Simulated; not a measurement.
## Two inputs for AlH3

Cell: a Materials Project structure (computed, not necessarily an observed phase), taken as it stands.

Space group Cmcm (No. 63); a = 6.4679, b = 11.0329, c = 6.5396 Å.

```csv
site,Wyckoff,site symmetry,x,y,z
Al1,8d,-1,0.2500,0.7500,0.0000
Al3,4b,2/m..,0.5000,0.0000,0.0000
H7,16h,1,0.3092,0.1023,0.0504
H9,8f,m..,0.5000,0.7144,0.0563
H10,4c,m2m,0.5000,0.9561,0.2500
H11,8g,..m,0.2929,0.2863,0.2500
```

One atom of each set is listed; the run and its k-mesh use a cell of 24 atoms with edges of 6.39, 6.39, 6.54 Å.

Reference run. Level of theory: DFT, PBE, plane waves and PAW, scalar-relativistic, 420 eV cutoff, Γ-centred 5×5×5 k-points, Fermi–Dirac smearing 0.02 eV.

**Question.** The input is changed as follows: `total_charge`: not typed → -1. What happens to V_zz (10²¹ V/m²) and η?

**Answer.** 

```json
{"site": "Al1", "V_zz reference": "-0.035", "η reference": "0.90", "V_zz changed": "-0.69", "η changed": "0.24"}
{"site": "Al3", "V_zz reference": "0.13", "η reference": "0.14", "V_zz changed": "-0.63", "η changed": "0.43"}
{"site": "H7", "V_zz reference": "1.30", "η reference": "0.17", "V_zz changed": "1.21", "η changed": "0.19"}
{"site": "H9", "V_zz reference": "1.35", "η reference": "0.14", "V_zz changed": "1.26", "η changed": "0.15"}
{"site": "H10", "V_zz reference": "1.39", "η reference": "0.12", "V_zz changed": "1.31", "η changed": "0.13"}
{"site": "H11", "V_zz reference": "1.39", "η reference": "0.11", "V_zz changed": "1.31", "η changed": "0.10"}
```

The largest change of V_zz along a kept axis is on H9, from 1.35 to 1.26. The whole tensor moves most on Al1, by 0.71 along its most changed direction. On Al3, Al1 the largest principal value lies along another axis in the second run, so the two V_zz can't be compared directly. The changed cell holds a charge of -1 on a uniform background, so it isn't the neutral crystal. It has an odd number of electrons and no spin polarisation, so the extra carrier is shared by both spins and spread out, where a real one carries spin and can localise. The gap no longer holds the Fermi energy in the changed run, so its gradients also hang on the k-mesh and the smearing. SCF iterations: 6 and 7.

Time and hardware: of two timed runs behind this (inputs of 24 atoms), the shorter took 21 s of wall time and the longer 22 s, on one thread of Arm Neoverse V1. Launch command: `dft run input.yaml --threads 1 --pin off --max-ram 2560MiB --backend cpu --events-out ev --progress --plain --runs-dir out`. The hosts were shared, and the program was a development build.
